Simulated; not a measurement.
Crystal: EuGe3Pt.

```
Pt Eu Ge
1.0
    -2.23165    2.23165    5.03125
     2.23165   -2.23165    5.03125
     2.23165    2.23165   -5.03125
Pt Eu Ge
1 1 3
Direct
  0.64751 0.64751 0.00000
  0.00000 0.00000 0.00000
  0.25688 0.75688 0.50000
  0.75688 0.25688 0.50000
  0.40450 0.40450 0.00000
```

| Quantity | Value |
| --- | --- |
| Program | unnamed code |
| Task | relaxation of cell and atoms |
| Functional | revPBE |
| Dispersion | D3(BJ) |
| Potentials or basis | built-in PAW |
| Cutoff | 420 eV (not typed: the program's choice for these potentials) |
| k mesh | 8 × 8 × 8 |
| Occupations | fermi-dirac, width 0.05 eV |
| Spin | collinear spin, ferromagnetic start |
| Starting moments | [0.0, 7.0, 0.0, 0.0, 0.0] μB |

At the start: volume 20.05 Å³/atom.

Q: How do energy, volume and symmetry change on relaxing?

A: It ends after 5 steps and the volume is 19.52 Å³/atom (-2.6 %); space group I4mm (No. 107, to 0.05 Å); moment 6.77 μB per cell.

The path:
| step | energy change (eV) | largest force (eV/Å) | volume (Å³) |
| --- | --- | --- | --- |
| 1 | 0.0000 | 0.1927 | 100.23 |
| 2 | -0.0249 | 0.0785 | 96.94 |
| 3 | -0.0266 | 0.0145 | 97.60 |
| 4 | -0.0266 | 0.0019 | 97.58 |
| 5 | -0.0255 | 0.0018 | 97.58 |

Final structure:
```xyz
5
Lattice="-2.2109 2.2109 4.9908 2.2109 -2.2109 4.9908 2.2109 2.2109 -4.9908" Properties=species:S:1:pos:R:3 pbc="T T T"
Pt    0.0000    0.0000    6.4463
Eu    0.0000    0.0000   -0.0129
Ge    2.2109    0.0000    2.5837
Ge    0.0000    2.2109    2.5837
Ge    0.0000    0.0000    4.0281
```

Caveat: the plane-wave basis is chosen anew once the cell has moved, so the energies of steps on either side of that aren't comparable; without U or exact exchange the f levels are misplaced, which can shift volumes; the PAW data sets come from PBE, with cores solved anew for the run's functional, which leaves a small shift of forces and pressure.

Timing: the revPBE+D3(BJ) cell relaxation behind this (5 atoms in its input) took 54 s of wall time on 2 threads of AMD EPYC 9R45 (Zen 5), with a peak memory of 0.78 GiB. Command: `dft run input.yaml --threads 2 --pin off --max-ram 5632MiB --backend cpu --events-out ev --progress --plain --runs-dir out`. The host was shared, and the program was a development build.
